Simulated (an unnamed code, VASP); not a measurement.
# Cross-check of Zn15S16 (V_Zn) between VASP and the unnamed code, part 2 of 2

Wanted: the spread between two codes on one cell, functional and k mesh. The cell is taken from a series of runs on this material, whose earlier steps may have relaxed, scaled, displaced or heated it; both programs get it as it stands.

VASP 6.6.1 and the unnamed code.

So far: The starting structure; the unnamed code: single point, HSE06.

In doubt: a hybrid run on one k-point (step 2), which bears on gaps, levels and energies.

## 3. VASP: single point, HSE06

Level of this step: HSE06; plane waves and PAW (Zn, S) (VASP).

The same cell, functional and mesh now go to VASP, with its own data sets.

Lines of VASP's logs that name or quote its potential files are left out.

The run reads the wave functions of an earlier VASP run, which isn't shown here.

The input, INCAR:

```
SYSTEM = Zn15S16
PREC = Accurate
ENCUT = 400
EDIFF = 1E-06
NELM = 100
ISMEAR = 0
SIGMA = 0.01
LREAL = Auto
ALGO = Normal
LHFCALC = .TRUE.
AEXX = 0.25
GGA = PE
HFSCREEN = 0.208
LASPH = .TRUE.
NELECT = 278
NBANDS = 161
PRECFOCK = Fast
LORBIT = 11
LWAVE = .FALSE.
LCHARG = .FALSE.
ISIF = 2
ISYM = 0
```

The input, POSCAR:

```
Zn15S16
1.0
   -5.3563516895      5.3563516895     -5.3563516895
    5.3563516895      5.3563516895      5.3563516895
    5.3563516895     -5.3563516895     -5.3563516895
Zn S
15 16
Direct
    0.0101424972      0.0085717944      0.0102039282
    0.0101201368      0.2604345170      0.7582987812
    0.9987233497      0.5009436460      0.4911369325
    0.9986724045      0.7413856702      0.2506701151
    0.2505411715      0.0008998496      0.7506400133
    0.2505871647      0.2490171131      0.4911457266
    0.2505572808      0.7413785459      0.9988028072
    0.5025077714      0.9933110732      0.5025791432
    0.4910469575      0.2490109367      0.2506804124
    0.4910821792      0.5009338175      0.9988122771
    0.5024971679      0.7527980086      0.7430276854
    0.7505485440      0.0009050964      0.2506584664
    0.7581782316      0.2604334757      0.0101888693
    0.7505736257      0.5009320532      0.7506599337
    0.7428680954      0.7527607743      0.5025312173
    0.0009973770      0.0016791632      0.7514331652
    0.0009103661      0.2512414482      0.5001898309
    0.0087432873      0.5009125123      0.2506358593
    0.0009132811      0.7504741468      0.0010148618
    0.2505757873      0.0001256539      0.5003205953
    0.2505923449      0.2591610831      0.2506812752
    0.2505888757      0.5009131946      0.0088488265
    0.2505975335      0.7505873009      0.7498917642
    0.5002292464      0.0001199304      0.2506646065
    0.5000802781      0.2512166136      0.0009806487
    0.5002503156      0.5009157120      0.7498876101
    0.4923170621      0.7427092846      0.4924341395
    0.7513874829      0.0017058365      0.0011319648
    0.7513993707      0.2513990055      0.7514689101
    0.7497953239      0.5009161137      0.5003314641
    0.7497867307      0.7505970331      0.2506852555
```

The input, KPOINTS:

```
Automatic mesh
0
Gamma
1 1 1
0.25 0.25 0.25
```

The projector-augmented-wave data sets are Zn and S (PBE family, release 64).

Started as:

```sh
> export OMP_NUM_THREADS=3
> mpirun -np 1 vasp_std
```

Numbers of over 12 decimals in the logs are rounded to 6 here.

The log of the run:

```text
[banner, memory and clock lines left out]
running    1 mpi-ranks, on    1 nodes
[...]
Offloading initialized ...    1 GPUs detected
[...]
LDA part: xc-table for (Slater+PW92), standard interpolation
|                                                                             |
|           W    W    AA    RRRRR   N    N  II  N    N   GGGG   !!!           |
|           W    W   A  A   R    R  NN   N  II  NN   N  G    G  !!!           |
|           W    W  A    A  R    R  N N  N  II  N N  N  G       !!!           |
|           W WW W  AAAAAA  RRRRR   N  N N  II  N  N N  G  GGG   !            |
|           WW  WW  A    A  R   R   N   NN  II  N   NN  G    G                |
|           W    W  A    A  R    R  N    N  II  N    N   GGGG   !!!           |
|                                                                             |
|     Your generating k-point grid is not commensurate with the symmetry      |
|     of the lattice. This can cause slow convergence with respect to         |
|     k-points for HF-type calculations.                                      |
[...]
|      ) and/or shift your grid to Gamma (G) (e.g. required for               |
|        hexagonal, fcc, and fcc-orthorhombic lattices).                      |
|      ) and/or set KBLOWUP = .FALSE.                                         |
|                                                                             |

 found WAVECAR, reading the header
 POSCAR, INCAR and KPOINTS ok, starting setup
[...]
reading WAVECAR
 the WAVECAR file was read successfully
 initial charge from wavefunction
 entering main loop
       N       E                     dE             d eps       ncg     rms          rms(c)
DAV:   1    -0.123817709453E+03   -0.12382E+03   -0.10984E+01   411   0.389E+01    0.683E+00
DAV:   2    -0.123684400872E+03    0.13331E+00   -0.46387E+00   380   0.143E+01    0.339E+00
DAV:   3    -0.123717548047E+03   -0.33147E-01   -0.54255E-01   380   0.414E+00    0.225E+00
DAV:   4    -0.123726081850E+03   -0.85338E-02   -0.87198E-02   356   0.146E+00    0.115E+00
[...]
DAV:  13    -0.123724701438E+03    0.18123E-05   -0.57213E-07   188   0.612E-03    0.818E-03
DAV:  14    -0.123724700399E+03    0.10383E-05   -0.32525E-07   188   0.490E-03    0.569E-03
DAV:  15    -0.123724699803E+03    0.59645E-06   -0.18805E-07   188   0.340E-03
   1 F= -.12372470E+03 E0= -.12372470E+03  d E =-.130742E-24
```

Hardware: 1 × NVIDIA H100 80GB HBM3 (shared with other runs) with 1 MPI rank × 3 threads of AMD EPYC 7R13 (Zen 3), shared host.

OUTCAR, selected parts (step 3):

```text
  Total       24.0084712     24.0074426     24.0071281     -0.0188131      0.0213073      0.0248505
  in kB       62.5760064     62.5733256     62.5725058     -0.0490348      0.0555357      0.0647707
  external PRESSURE =      62.5739460 kB  Pullay stress =       0.0000000 kB

 POSITION                                       TOTAL-FORCE (eV/Angst)
 -----------------------------------------------------------------------------------
      0.04624      0.04558     -0.06307         0.022087      0.021210     -0.003881
      5.40249     -2.61253     -2.72094         0.021014      0.004401     -0.020858
     -0.03558      5.40204     -5.29699        -0.020999      0.020415      0.002939
     -0.03544      7.97769     -2.72080        -0.020123     -0.003271     -0.020812
      2.68353     -2.67389     -5.35786        -0.003486     -0.002587      0.000455
      2.62234      0.04531     -2.63916        -0.003740      0.022266      0.022496
      7.97895     -0.03678     -2.72093        -0.004898     -0.019807     -0.020457
      5.32091      5.32014     -0.06308        -0.019761     -0.020868     -0.003289
      0.04630      2.62128     -2.63916         0.021895     -0.002938      0.022178
      5.40276     -0.03640     -5.29722         0.020552     -0.021532      0.004134
      5.32062      2.74388     -2.63922        -0.019501      0.003683      0.021535
     -2.67274      2.68244     -5.35797        -0.002761     -0.000890      0.000616
     -2.61152      5.40147     -2.72067         0.002779      0.021309     -0.021109
      2.68363      2.68271     -5.35797        -0.002904     -0.002281      0.000031
[...]
-----------------------------------------------------------------------------------
    total drift:                               -0.001458     -0.000589     -0.001455

  FREE ENERGIE OF THE ION-ELECTRON SYSTEM (eV)
  ---------------------------------------------------
  free  energy   TOTEN  =      -123.7246998029 eV

  energy  without entropy=     -123.7246998029  energy(sigma->0) =     -123.72469980

[... 3 further parts left out ...]
[key lines of the parts left out:]
E-fermi :   1.4777
```

The k-mesh is coarse for exact exchange; levels may shift by about 0.1 eV on a finer one.

## 4. Differences

Known differences besides the potentials themselves: exact exchange at q = 0 is treated differently, which shows on coarse meshes; VASP keeps PBE cores, the unnamed code makes them for the functional; fixed occupations in the unnamed code, narrow Gaussian smearing in VASP; the cutoff is 420 eV in the unnamed code and 400 eV in VASP (PREC = Accurate, projectors in real space); VASP takes a coarser grid for exact exchange (PRECFOCK = Fast); VASP's log warns that its k mesh lacks the lattice's symmetry, so the two programs may sample other points. Total energies have different zeros and are not compared.

The two programs side by side:

| quantity | unnamed code | VASP | difference |
| --- | --- | --- | --- |
| gap on the k mesh (eV) | 4.839 | 4.828 | +0.011 |

The largest component of a force difference here is 10 meV/Å. A gap on the mesh is an upper bound, since the band edges may lie between its points. The cell carries a charge of -2 e against a uniform background, so its pressure also hangs on how the neutralising background is counted, and in a defect's cell a gap may be the spacing between its levels.

## 5. Results

```json
{
  "difference in gap on the k mesh (single point, HSE06)": "0.011 eV"
}
```

The difference in gap on the k mesh is 0.011 eV (single point, HSE06), within the 0.08 eV picked in this series as the mark of a large difference. Such differences can come from data sets, numerical settings and the points named under the comparisons, not from the functional's error against experiment.

[Lines on the potential files, build, host, timing and source positions are cut from VASP's logs without a mark.]

[Logs are printed without paths, hosts, clocks, repeated set-up lines and the standing remarks that a program may print on its own settings, such as how far it seeks lower states.]

[Hosts, paths, dates, database ids (printed as entryN), source tags and the programs' standing remarks are cut or masked in the printed files.]

[VASP runs that did not converge can be left out without a line of their own.]
